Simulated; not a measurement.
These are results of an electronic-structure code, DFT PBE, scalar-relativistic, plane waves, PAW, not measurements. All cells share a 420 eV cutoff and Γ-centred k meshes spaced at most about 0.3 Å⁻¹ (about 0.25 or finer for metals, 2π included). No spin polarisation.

Each guess is relaxed in cell and atoms at zero pressure, on a coarse mesh first where it starts far from rest and then on a converged one. The steps can't lower the symmetry of the start, but it can rise. Energies are static (0 K, no zero-point motion).

This guess for Na2Tl isn't its lowest structure:

```cif
data_structure
_symmetry_space_group_name_H-M 'P 1'
_symmetry_Int_Tables_number 1
_cell_length_a 4.4402
_cell_length_b 4.4402
_cell_length_c 4.4402
_cell_angle_alpha 64.399
_cell_angle_beta 64.399
_cell_angle_gamma 64.399
_cell_volume 67.88
loop_
_atom_site_label
_atom_site_type_symbol
_atom_site_fract_x
_atom_site_fract_y
_atom_site_fract_z
_atom_site_occupancy
Na1 Na 0.27672 0.27672 0.27672 1
Na2 Na 0.72328 0.72328 0.72328 1
Tl1 Tl 0.00000 0.00000 0.00000 1
```

Question: What does it relax into?

Answer: R-3m at 22.6 Å³/atom → R-3m at 32.1 Å³/atom. Conventional cell: a = 5.856 Å, c = 9.720 Å. Around Na lie 1 Tl at 3.19 Å, 4 Na at 3.35–3.38 Å and 3 Tl at 3.38 Å; Tl is surrounded by 2 Na at 3.19 Å and 6 Na at 3.38 Å.

```xyz
3
Lattice="2.9278 1.6903 3.2398 -2.9278 1.6903 3.2398 0.0000 -3.3807 3.2398" Properties=species:S:1:pos:R:3 pbc="T T T"
Na    0.0000    0.0000    3.1870
Na    0.0000    0.0000    6.5325
Tl    0.0000    0.0000    0.0000
```

Question: How far does this end lie above the lowest form of Na2Tl relaxed in the same way, and what is that form?

Answer: It lies 88 meV/atom above the lowest of the 4 forms computed, a structure that the Crystallography Open Database (COD) lists. Space group C222_1 (No. 20), orthorhombic, a = 8.972 Å, b = 14.259 Å, c = 11.763 Å. Na on a site of symmetry 2 has 4 Tl at 3.36–3.44 Å, 6 Na at 3.45–3.61 Å and 2 Na at 4.09 Å; around Na on a second site of symmetry 2 lie 6 Na at 3.36–3.67 Å, 4 Tl at 3.40–3.41 Å and 2 Tl at 3.69 Å; Na on a site of symmetry 1 has 5 Tl at 3.43–3.85 Å and 9 Na at 3.45–4.17 Å; Tl on its first site has 9 Na at 3.22–3.61 Å and 3 Tl at 3.27–3.42 Å; 3 more sites not described. That form has 31.4 Å³/atom and no gap on its mesh, nor has the guess's end. Counting all near atoms (those within 1.25 times the shortest distance at each site; a plus sign parts nearer from farther groups; a slash parts the counts of unlike sites), the guess's end has Na 8, Tl 8 and the lowest form has Na 11/10+2/12/14, Tl 11/12.

Spin–orbit coupling, which can matter for Tl, is left out. Some structure types and database cells were kept out of the candidates from the start, so a known form may be missing.
